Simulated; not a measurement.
SiO2:

```
Si O
1.0
     4.91497    0.00000    0.00000
    -2.45748    4.25649    0.00000
     0.00000    0.00000    5.43130
Si O
3 6
Cartesian
  2.3047 0.0000 1.8104
  -1.1523 1.9959 3.6209
  1.3051 2.2606 0.0000
  2.7648 2.4969 4.7892
  3.2374 0.6137 2.9788
  1.3702 1.1459 1.1683
  -1.0873 3.1105 2.4525
  0.7800 3.6428 0.6421
  0.3073 1.7596 4.2630
```

The cell comes from a database or a generator and needn't be the stable form of this composition.

| Item | Value |
| --- | --- |
| Program | unnamed code |
| Task | relaxation of cell and atoms |
| Functional | PBE |
| Dispersion | D3(BJ) |
| Potentials or basis | built-in PAW |
| Cutoff | 420 eV (not typed: the program's choice for these potentials) |
| k mesh | 6 × 6 × 5 |
| Occupations | fermi-dirac, width 0.05 eV |
| Spin | no spin polarisation |

At the start: volume 12.63 Å³/atom.

Question: Where does the relaxation end?

Answer: It ends after 6 steps and the volume is 12.62 Å³/atom (-0.1 %); space group P3_121 (No. 152, to 0.05 Å).

The path:
```tsv
step	energy change (eV)	largest force (eV/Å)	volume (Å³)
1	0.0000	0.2919	113.63
2	-0.0130	0.1937	114.46
3	-0.0181	0.0642	115.32
4	-0.0293	0.0309	113.66
5	-0.0298	0.0051	113.56
6	-0.0295	0.0051	113.56
```

Final structure:
```yaml
crystal:
  lattice:
    - [4.91737, 0.00000, 0.00000]
    - [-2.45869, 4.25857, 0.00000]
    - [0.00000, 0.00000, 5.42285]
  atoms:
    - { symbol: Si, position: [0.46627, 0.00000, 0.33333] }
    - { symbol: Si, position: [0.00000, 0.46627, 0.66667] }
    - { symbol: Si, position: [0.53373, 0.53373, 0.00000] }
    - { symbol: O, position: [0.86338, 0.58976, 0.88661] }
    - { symbol: O, position: [0.72638, 0.13662, 0.55327] }
    - { symbol: O, position: [0.41024, 0.27362, 0.21994] }
    - { symbol: O, position: [0.13662, 0.72638, 0.44673] }
    - { symbol: O, position: [0.58976, 0.86338, 0.11339] }
    - { symbol: O, position: [0.27362, 0.41024, 0.78006] }
```

Caveat: the plane-wave basis is chosen anew once the cell has moved, so the energies of steps on either side of that aren't comparable; the pressure holds a Pulay correction of +0.6 GPa for the finite cutoff.

Time and hardware: the PBE+D3(BJ) cell relaxation behind this (9 atoms in its input) took 14 s on 4 threads of Arm Neoverse V2, with a peak memory of 0.43 GiB. Launch command: `dft run input.yaml --threads 4 --pin off --max-ram 11264MiB --backend cpu --events-out ev --progress --plain --runs-dir out`. The host was shared with other jobs. The program was a development build.
